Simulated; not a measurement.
Write the native input for the program that does the following.

- Task: single point
- Functional: PBE
- Potentials or basis: built-in PAW
- Cutoff: 420 eV (not typed: the program's choice for these potentials)
- k mesh: 10 × 10 × 10
- Occupations: fermi-dirac, width 0.05 eV
- Spin: collinear spin, antiferromagnetic start
- Starting moments: [0.0, 2.0, -2.0, 0.0, 0.0] μB

SrCo2P2:

```
Sr Co P
1.0
    -1.89700    1.89700    5.80500
     1.89700   -1.89700    5.80500
     1.89700    1.89700   -5.80500
Sr Co P
1 2 2
Direct
  0.00000 0.00000 0.00000
  0.25000 0.75000 0.50000
  0.75000 0.25000 0.50000
  0.64750 0.64750 0.00000
  0.35250 0.35250 0.00000
```

The input as run:

input.yaml

```yaml
crystal:
  lattice:
    - [-1.897, 1.897, 5.805]
    - [1.897, -1.897, 5.805]
    - [1.897, 1.897, -5.805]
  atoms:
    - { symbol: Sr, position: [0.0, 0.0, 0.0] }
    - { symbol: Co, position: [0.25, 0.75, 0.5], spin: 2.0 }
    - { symbol: Co, position: [0.75, 0.25, 0.5], spin: -2.0 }
    - { symbol: P, position: [0.6475, 0.6475, 0.0] }
    - { symbol: P, position: [0.3525, 0.3525, 0.0] }
hamiltonian:
  xc: pbe
  pseudopotentials: { kind: paw }
magnetization:
  spin_polarized: true
kpoints:
  mp_grid: { grid: [10, 10, 10] }
scf:
  occupations: { method: fermi_dirac, width: 0.05 }
output:
  forces: true
  stress: true
  eigenvalues: true
```

Potentials or basis: built-in PAW.

The run is started by

```sh
$ dft run input.yaml --threads 2 --pin off --max-ram 5632MiB --backend cpu --events-out ev --progress --plain --runs-dir out
```

It gave:

- Pressure: -2.2 GPa
- Largest force: 0.614 eV/Å
- Band gap on the k mesh: none (metal or under the smearing width)
- Net moment: 0.68 μB per cell
- Absolute moment: 0.78 μB per cell
- Site moments: Sr +0.00; Co +0.34; P -0.00 μB

Caveat: the starting moments weren't kept.

Wall time 65 s on 2 threads of Arm Neoverse V2, with other jobs on the host, peak memory 0.67 GiB.
